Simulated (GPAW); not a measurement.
# Li3Hg in GPAW: convergence with convergence criteria

Li3Hg:

```
Hg Li
1.0
     0.00000    3.28050    3.28050
     3.28050    0.00000    3.28050
     3.28050    3.28050    0.00000
Hg Li
1 3
Direct
  0.00000 0.00000 0.00000
  0.50000 0.50000 0.50000
  0.75000 0.75000 0.75000
  0.25000 0.25000 0.25000
```

```yaml
Program: GPAW 26.7.0
Task: convergence study
Functional: PBE
Potentials_or_basis: GPAW PAW data sets (gpaw-data 1.2.1)
Cutoff: 800 eV
Basis: pw
k_mesh: 7 × 7 × 7
Occupations: fermi-dirac, width 0.05 eV
Spin: no spin polarisation
```

These are the settings of the first run; the series varies convergence criteria, with any setting tied to it.

Hardware: 1 thread of Arm Neoverse V1, on a shared host.

| convergence criteria | energy less the tightest run, at zero smearing (meV/atom) | SCF cycles | CPU time (s) | peak memory (GiB) |
| --- | --- | --- | --- | --- |
| density=0.001 energy=0.01 eigenstates=0.0001 | 0.00 | 7 | 19 | 0.21 |
| default | 0.00 | 10 | 25 | 0.21 |
| density=1e-05 energy=1e-05 | 0.00 | 10 | 24 | 0.21 |
| density=1e-05 forces=0.0001 | 0.00 | 11 | 26 | 0.21 |
| density=1e-06 energy=1e-06 eigenstates=1e-10 | 0.00 | 13 | 31 | 0.21 |

Against the tightest run, the energy stays within 1 meV/atom from density=0.001 energy=0.01 eigenstates=0.0001 on. The tightest run that finished is the yardstick and may itself not be fully converged.

Spin-orbit coupling is left out, which matters for the levels of Hg.
